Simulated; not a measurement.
Hf$_{2}$Au, DFT, PBEsol, PAW with the program's default frozen-core files, scalar-relativistic, run on 1 thread of Arm Neoverse V2 on a shared host.

The cell is COD entry 1510176, as deposited and not checked against the literature; nothing was relaxed. The listed cell was then made from it by scaling, straining or moving an atom.

Command: `dft run input.yaml --threads 1 --pin off --max-ram 4096MiB --backend cpu --events-out ev --progress --plain --runs-dir out`

```yaml
crystal:
  lattice:
    - [-1.61545, 1.61545, 5.7448215]
    - [1.61545, -1.61545, 5.7448215]
    - [1.61545, 1.61545, -5.7448215]
  atoms:
    - { symbol: Hf, position: [0.34, 0.34, 0.0] }
    - { symbol: Hf, position: [0.66, 0.66, 0.0] }
    - { symbol: Au, position: [0.0, 0.0, 0.0] }
kpoints:
  mp_grid: { grid: [14, 14, 14] }
scf:
  occupations: { method: fermi_dirac, width: 0.05 }
hamiltonian:
  xc: pbesol
  pseudopotentials: { kind: paw }
output:
  forces: true
  stress: true
  eigenvalues: true
  efg: { contact_densities: true }
  write_density: true
  write_potential: true
  elf: true
  volumetric_format: npy
```

Question: How large is the problem that the program sets up?

Answer: 244 irreducible k-points, 1191 plane waves at Γ, 43 bands.

Question: About how long does it take, and how much memory does it use?

Answer: 47 s of wall time for 7 SCF iterations, with a peak of 0.71 GiB. Times on shared machines scatter by tens of per cent.
